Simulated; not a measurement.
**How the vibrations of Ru change with volume**

All numbers below come from DFT PBE, scalar-relativistic, plane waves, PAW. Plane waves to 420 eV; Γ-centred k mesh 18×18×10; Fermi-Dirac smearing of 0.15 eV. No spin polarisation. Phonons by linear response, acoustic sum rule imposed.

The cell, relaxed at this level:
```cif
data_structure
_symmetry_space_group_name_H-M 'P6_3/mmc'
_symmetry_Int_Tables_number 194
_cell_length_a 2.7222
_cell_length_b 2.7222
_cell_length_c 4.2973
_cell_angle_alpha 90.000
_cell_angle_beta 90.000
_cell_angle_gamma 120.000
_cell_volume 27.58
loop_
_atom_site_label
_atom_site_type_symbol
_atom_site_symmetry_multiplicity
_atom_site_Wyckoff_symbol
_atom_site_fract_x
_atom_site_fract_y
_atom_site_fract_z
_atom_site_occupancy
Ru1 Ru 2 c 0.33333 0.66667 0.25000 1
```

In a metal, frequencies depend on the k mesh and the smearing, soft modes most.

Cells at 0.98 and 1.02 times the equilibrium volume were relaxed in shape and atoms as far as symmetry leaves them free; γ = −d ln ν / d ln V, modes matched by rank.

(1) Give the optical frequencies at Γ (cm⁻¹) at the three volumes and the mode Grüneisen parameters.

(2) What pressures hold the two strained cells, and what bulk modulus follows?

Answers

(1)
```
0.98 V    V  1.02 V     γ  degeneracy
   196  190     184  1.52           2
   261  247     233  2.88           1
```

(2) 6.54 GPa at 0.98 V and -5.82 GPa at 1.02 V, so B = −dP/d ln V ≈ 309 GPa.

Cost: 6 runs of about 1.7 core-minutes in all, on AMD EPYC 9R45 (Zen 5) (shared hosts).